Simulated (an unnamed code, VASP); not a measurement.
AlAs in VASP and in the unnamed code

INCAR

```
SYSTEM = AlAs
ALGO     = Normal         ! electronic algorithm
EDIFF    = 1E-7           ! SCF threshold, eV
ENCUT    = 520            ! plane-wave cutoff, eV
GGA      = PE             ! functional
ISIF     = 2              ! what is computed and relaxed
ISMEAR   = -1             ! smearing method
LASPH    = .True.         ! aspherical terms in the spheres
LCHARG   = .False.        ! write CHGCAR
LREAL    = .False.        ! projectors in reciprocal space
LWAVE    = .False.        ! write WAVECAR
NBANDS   = 16             ! bands
NELM     = 60             ! most SCF steps
PREC     = Accurate       ! precision mode
SIGMA    = 0.05           ! smearing width, eV
```

The input KPOINTS:

```
k-points
0
Gamma
  8 8 5
  0 0 0
```

POSCAR

```
AlAs
1.0
    3.7076368779      0.0000000000      0.0000000000
   -1.8538184390      3.2109077243      0.0000000000
    0.0000000000      0.0000000000      5.8731094944
As Al
2 2
Direct
    0.3333333333      0.6666666667      0.2500000000
    0.6666666667      0.3333333333      0.7500000000
    0.0000000000      0.0000000000      0.0000000000
    0.0000000000      0.0000000000      0.5000000000
```

Contents of input.yaml:

```yaml
crystal:
  lattice:
    - [3.7076368779, 0.0, 0.0]
    - [-1.853818439, 3.2109077243, 0.0]
    - [0.0, 0.0, 5.8731094944]
  atoms:
    - { symbol: As, position: [0.3333333333, 0.6666666667, 0.25] }
    - { symbol: As, position: [0.6666666667, 0.3333333333, 0.75] }
    - { symbol: Al, position: [0.0, 0.0, 0.0] }
    - { symbol: Al, position: [0.0, 0.0, 0.5] }
hamiltonian:
  xc: pbe
  pseudopotentials: { kind: paw }
kpoints:
  mp_grid: { grid: [8, 8, 5] }
scf:
  occupations: { method: fermi_dirac, width: 0.05 }
output:
  forces: true
  stress: true
  eigenvalues: true
```

Change from the starting cell: volume scaled by 0.94.

Alike in both runs: task single point; functional PBE; k mesh 8 × 8 × 5; occupations fermi-dirac, width 0.05 eV; no spin polarisation.

|  | VASP | unnamed code |
| --- | --- | --- |
| version | VASP 6.6.1 | unnamed code |
| potentials or method | VASP PAW PBE potentials, release 64 (As, Al) | unnamed-code PAW |
| plane-wave cutoff (eV) | 520 | 420 |
| valence electrons in the cell | 16 | 36 |

|  | VASP | unnamed code | unnamed code less VASP |
| --- | --- | --- | --- |
| gap on the k mesh at the Fermi level (eV) | none | none | - |
| pressure (GPa) | 5.9 | 5.6 | -0.28 |
| largest component of the traceless stress (GPa) | 0.62 | 0.63 | +0.017 |

A gap of «none» marks a metal or a gap that the smearing closes. The two sets of potentials don't hold the same shells in valence.

Time and hardware:

- unnamed code: 5.5 s of wall time on 2 threads of an Intel Xeon at 2.5 GHz (Skylake/Cascade Lake), started by `dft run input.yaml --threads 2 --pin off --max-ram 5120MiB --backend cpu --events-out ev --progress --plain --runs-dir out`.

Each time is that of a single run on a shared host, so it is rough. A run may also have computed things that aren't shown. The unnamed code was a development build.
